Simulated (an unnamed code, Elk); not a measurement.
## FeO: computed DOS

```
CELL_PARAMETERS angstrom
1.51768 0.87623 2.51579
-1.51768 0.87623 2.51579
0.00000 -1.75247 2.51579
ATOMIC_POSITIONS crystal
Fe 0.00000 0.00000 0.00000
O 0.50000 0.50000 0.50000
```

Structure: COD 9009770, as refined from experiment and not relaxed.

Semilocal functionals without U often leave such compounds metallic or with too small a gap, and the real magnetic order may differ.

Runs of this kind can end on a higher state of the open shell or of the magnetic order, so this needn't be the ground state of the method.

Theory: DFT, PBE, all-electron APW+lo, Dirac cores, scalar-relativistic bands in Elk 11.2.3 with local patches.

Sampling and basis: a Γ-centred 13×13×13 k mesh, Fermi–Dirac smearing of 0.0272 eV, R·Kmax = 8 on the mean sphere radius, lmax = 10, spin-polarised from start moments Fe1 up, ending with a cell moment of 4.00 μB; the unnamed code's LAPW agrees with Elk's plain run of this crystal in finding no gap and within 0.2 μB a magnetic atom in the moment (where the two part, Elk's levels and gaps are left out).

**Question.** Which of the resolved shells contributes most within 0.3 eV of the Fermi level?

**Answer.** Fe d, with 86 % of all states there; O p follows with 5 %.

**Question.** Where is the centre of the filled Fe d states between -15 eV and the top of the filled states?

**Answer.** -3.04 eV from the Fermi level.

**Question.** Tabulate the density of states.

**Answer.** States per eV and cell, averaged over 0.4 eV, from -9.0 to 5.9 eV, with energies (bin centres) from the Fermi level; empty bins are left out. The partial columns, the largest 3 alone, are parts inside the muffin-tin spheres by angular momentum, or the part between the spheres (interstitial), summed over atoms of an element and both spins.
```
E (eV)  spin-up  spin-down  Fe d   O p  interstitial
  -8.9     0.02       0.00  0.00  0.01          0.01
  -8.5     0.16       0.00  0.02  0.06          0.06
  -8.1     0.45       0.02  0.06  0.18          0.18
  -7.7     0.88       0.17  0.13  0.43          0.39
  -7.4     0.70       0.44  0.12  0.49          0.43
  -7.0     0.58       0.96  0.18  0.68          0.55
  -6.6     1.65       0.63  0.55  0.97          0.65
  -6.2     1.53       0.31  0.53  0.78          0.46
  -5.8     0.90       0.62  0.34  0.70          0.41
  -5.4     0.58       1.09  0.32  0.84          0.44
  -5.0     0.25       1.72  0.34  1.08          0.50
  -4.7     0.10       1.09  0.19  0.68          0.30
  -4.3     0.21       0.47  0.20  0.32          0.15
  -3.9     0.67       0.19  0.56  0.17          0.12
  -3.5     1.57       0.06  1.38  0.10          0.14
  -3.1     2.53       0.00  2.27  0.09          0.15
  -2.7     2.80       0.00  2.33  0.26          0.17
  -2.3     1.73       0.00  1.32  0.24          0.12
  -2.0     0.89       0.05  0.63  0.19          0.08
  -1.6     0.81       0.16  0.62  0.22          0.10
  -1.2     0.75       0.31  0.67  0.25          0.11
  -0.8     0.69       0.56  0.83  0.27          0.13
  -0.4     0.30       0.92  0.91  0.16          0.14
   0.0     0.00       1.38  1.17  0.07          0.14
   0.4     0.00       2.76  2.44  0.11          0.19
   0.7     0.01       2.25  2.01  0.09          0.14
   1.1     0.02       1.19  0.99  0.06          0.09
   1.5     0.03       1.17  0.94  0.09          0.10
   1.9     0.03       0.95  0.73  0.12          0.08
   2.3     0.04       0.86  0.64  0.15          0.07
   2.7     0.06       0.47  0.34  0.10          0.05
   3.1     0.07       0.06  0.02  0.03          0.04
   3.4     0.09       0.05  0.01  0.04          0.06
   3.8     0.13       0.07  0.01  0.05          0.08
   4.2     0.18       0.09  0.01  0.06          0.12
   4.6     0.21       0.14  0.02  0.07          0.16
   5.0     0.24       0.18  0.02  0.09          0.19
   5.4     0.29       0.20  0.02  0.10          0.22
   5.8     0.31       0.21  0.02  0.10          0.23
```

Wall time with 2 atoms in the input: unnamed code, 83 s on one thread (processor not recorded). Time covers all that its run computed. Some hosts were shared, so times are rough. The unnamed code was a development build.
